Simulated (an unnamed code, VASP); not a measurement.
# Cross-check of Ba2MnMoO6 between VASP and the unnamed code, part 3 of 3

Wanted: the spread between two codes on one cell, functional and k mesh. Of the first pair: The two relaxations start from unlike cells of this crystal (the structure described is the unnamed code's start), so only their ends are compared.

VASP 6.6.1 and the unnamed code.

So far: The structure; the unnamed code: relaxation of cell and atoms, PBEsol; VASP: relaxation of cell and atoms, PBEsol; Side by side; the unnamed code: relaxation of cell and atoms, PBEsol, DFT+U.

**6. VASP: relaxation of cell and atoms, PBEsol, DFT+U**

Level of this step: PBEsol, DFT+U (Mn d 3.9 eV), spin-polarised from a ferromagnetic start; plane waves and PAW (Ba_sv, Mn_pv, Mo_sv, O) (VASP).

The same cell, functional, mesh and smearing now go to VASP, with its own data sets.

Input file INCAR:

```
SYSTEM = Ba2MnMoO6
PREC = Accurate
ENCUT = 600
EDIFF = 1E-07
NELM = 200
ISMEAR = -1
SIGMA = 0.05
LREAL = .FALSE.
ALGO = Normal
GGA = PS
NBANDS = 59
ISPIN = 2
MAGMOM = 0 0 4.17 0.05 0.03 0.03 0.03 0.03 0.03 0.03
LDAU = .TRUE.
LDAUTYPE = 2
LDAUL = -1 2 -1 -1
LDAUU = 0 3.9 0 0
LDAUJ = 0 0 0 0
LDAUPRINT = 1
LASPH = .TRUE.
LMAXMIX = 4
LORBIT = 11
LWAVE = .FALSE.
LCHARG = .FALSE.
ISIF = 3
IBRION = 2
NSW = 80
EDIFFG = -0.005
GGA_COMPAT = .FALSE.
NELMIN = 4
KPAR = 2
```

Input file POSCAR:

```
Ba2MnMoO6
1.0
    0.0000000000      4.0840000000      4.0840000000
    4.0840000000      0.0000000000      4.0840000000
    4.0840000000      4.0840000000      0.0000000000
Ba Mn Mo O
2 1 1 6
Direct
    0.2500000000      0.2500000000      0.2500000000
    0.7500000000      0.7500000000      0.7500000000
    0.0000000000      0.0000000000      0.0000000000
    0.5000000000      0.5000000000      0.5000000000
    0.7357000490      0.2642999510      0.2642999510
    0.2642999510      0.7357000490      0.2642999510
    0.2642999510      0.7357000490      0.7357000490
    0.7357000490      0.2642999510      0.7357000490
    0.2642999510      0.2642999510      0.7357000490
    0.7357000490      0.7357000490      0.2642999510
```

Input file KPOINTS:

```
Automatic mesh
0
Gamma
6 6 6
0 0 0
```

PAW data sets: Ba_sv, Mn_pv, Mo_sv and O (PBE family, release 64).

On the command line:

```bash
> mpirun -np 2 vasp_std
```

Numbers of over 12 decimals in the logs are rounded to 6 here.

The log of the run:

```text
[banner, memory and clock lines left out]
running    2 mpi-ranks, on    1 nodes
[...]
[... a notice as in an earlier step ...]

 LDA part: xc-table for (Slater+PW92), standard interpolation
 POSCAR, INCAR and KPOINTS ok, starting setup
[...]
entering main loop
       N       E                     dE             d eps       ncg     rms          rms(c)
DAV:   1     0.884218347363E+03    0.88422E+03   -0.47663E+04  3840   0.159E+03
DAV:   2    -0.163579876219E+02   -0.90058E+03   -0.84697E+03  4233   0.421E+02
DAV:   3    -0.912901228999E+02   -0.74932E+02   -0.73583E+02  4616   0.130E+02
DAV:   4    -0.935600497251E+02   -0.22699E+01   -0.22564E+01  5282   0.198E+01
[...]
DAV:  16    -0.799630522812E+02   -0.35829E-06   -0.63709E-07  4206   0.380E-03    0.271E-03
DAV:  17    -0.799630523819E+02   -0.10071E-06   -0.32149E-07  3895   0.347E-03    0.160E-03
DAV:  18    -0.799630524196E+02   -0.37699E-07   -0.47013E-08  2538   0.153E-03
   1 F= -.79963052E+02 E0= -.79963037E+02  d E =-.799631E+02  mag=     4.9999
[... from here on, the cycles between the ionic steps are left out ...]
   2 F= -.79963413E+02 E0= -.79963402E+02  d E =-.360491E-03  mag=     5.0000
   3 F= -.79963478E+02 E0= -.79963466E+02  d E =-.425508E-03  mag=     4.9999
   4 F= -.79963495E+02 E0= -.79963484E+02  d E =-.167043E-04  mag=     5.0000
   5 F= -.79963541E+02 E0= -.79963529E+02  d E =-.628059E-04  mag=     5.0000
[...]
reached required accuracy - stopping structural energy minimisation
```

Parts of OUTCAR (step 6):

```text
  Total       -0.0024264     -0.0024264     -0.0024264      0.0000000      0.0000000      0.0000000
  in kB       -0.0284892     -0.0284892     -0.0284892      0.0000000      0.0000000      0.0000000
  external PRESSURE =      -0.0284892 kB  Pullay stress =       0.0000000 kB

 POSITION                                       TOTAL-FORCE (eV/Angst)
 -----------------------------------------------------------------------------------
      2.04310      2.04310      2.04310         0.000000      0.000000     -0.000000
      6.12931      6.12931      6.12931         0.000000     -0.000000     -0.000000
      0.00000      0.00000      0.00000         0.000000     -0.000000     -0.000000
      4.08620      4.08620      4.08620         0.000000     -0.000000     -0.000000
      2.16232      4.08620      4.08620        -0.000123     -0.000000     -0.000000
      4.08620      2.16232      4.08620         0.000000     -0.000123     -0.000000
      6.01009      4.08620      4.08620         0.000123     -0.000000     -0.000000
      4.08620      6.01009      4.08620         0.000000      0.000123     -0.000000
      4.08620      4.08620      2.16232         0.000000     -0.000000     -0.000123
      4.08620      4.08620      6.01009         0.000000     -0.000000      0.000123
 -----------------------------------------------------------------------------------
    total drift:                               -0.000000     -0.000000     -0.000000

  FREE ENERGIE OF THE ION-ELECTRON SYSTEM (eV)
  ---------------------------------------------------
  free  energy   TOTEN  =       -79.9635407334 eV

  energy  without entropy=      -79.9635176186  energy(sigma->0) =      -79.96352918

 magnetization (x)
# of ion       s       p       d       tot
------------------------------------------
    1       -0.000  -0.000  -0.001  -0.001
    2       -0.000  -0.000  -0.001  -0.001
    3        0.023   0.026   4.509   4.558
    4        0.006   0.005   0.079   0.090
    5        0.004   0.020   0.000   0.024
    6        0.004   0.020   0.000   0.024
    7        0.004   0.020   0.000   0.024
    8        0.004   0.020   0.000   0.024
    9        0.004   0.020   0.000   0.024
   10        0.004   0.020   0.000   0.024
--------------------------------------------------
tot          0.053   0.148   4.586   4.787

[... 1 part as in an earlier step ...]

[... 3 further parts left out ...]
[key lines of the parts left out:]
E-fermi :   5.0770
```

The cell holds one magnetic atom, so no antiferromagnetic order fits into it.

**7. Comparison**

What differs besides the data sets and the points named for the pairs above, as far as they apply: U acts on the PAW sphere in VASP and on atomic orbitals in the unnamed code, so only states and trends compare; the data sets hold 85 valence electrons in the unnamed code (on its PAW soft_1 files) and 83 in VASP. Total energies have different zeros and are not compared.

Compared:

```csv
quantity,unnamed code,VASP,difference
volume (Å³),135.85,136.46,-0.45 %
"edge a after relaxation, in the typed setting (Å)",5.770,5.779,-0.15 %
total moment (μB),5.00,5.00,0.00
moment on Mn3 (μB),4.17,4.56,-0.39
moment on Mo4 (μB),0.05,0.09,-0.04
```

**8. Results**

| Item | Value |
| --- | --- |
| difference in total moment (relaxation of cell and atoms, PBEsol) | 3.3 μB |
| difference in volume (relaxation of cell and atoms, PBEsol) | 3.8 % |
| difference in volume (relaxation of cell and atoms, PBEsol, DFT+U) | -0.45 % |

The difference in volume is 3.8 % (relaxation of cell and atoms, PBEsol), beyond the 1.2 % picked in this series as the mark of a large difference, as far as the stopping tolerances let one tell. The data sets hold unlike numbers of valence electrons (85 in the unnamed code and 83 in VASP), so part of the differences may come from the potentials. The relaxation of cell and atoms, PBEsol pair compares unlike magnetic states, so its differences don't measure the programs. The runs of the relaxation of cell and atoms, PBEsol pair ended with unlike moments, so it says little about numerical agreement. By the marks of this series, far apart in the relaxation of cell and atoms, PBEsol pair: the difference in volume, 3.8 %. What causes the difference of the relaxation of cell and atoms, PBEsol pair stays open here. 1 further pair of this series is not shown here. How closely two codes agree says nothing of how well the functional describes the real material.

[Lines on the potential files, build, host, timing and source positions are cut from VASP's logs without a mark.]

[Logs are printed without paths, hosts, clocks, repeated set-up lines and the standing remarks that a program may print on its own settings, such as how far it seeks lower states.]

[Hosts, paths, dates, database ids (printed as entryN), source tags and the programs' standing remarks are cut or masked in the printed files.]

[VASP runs that did not converge can be left out without a line of their own.]
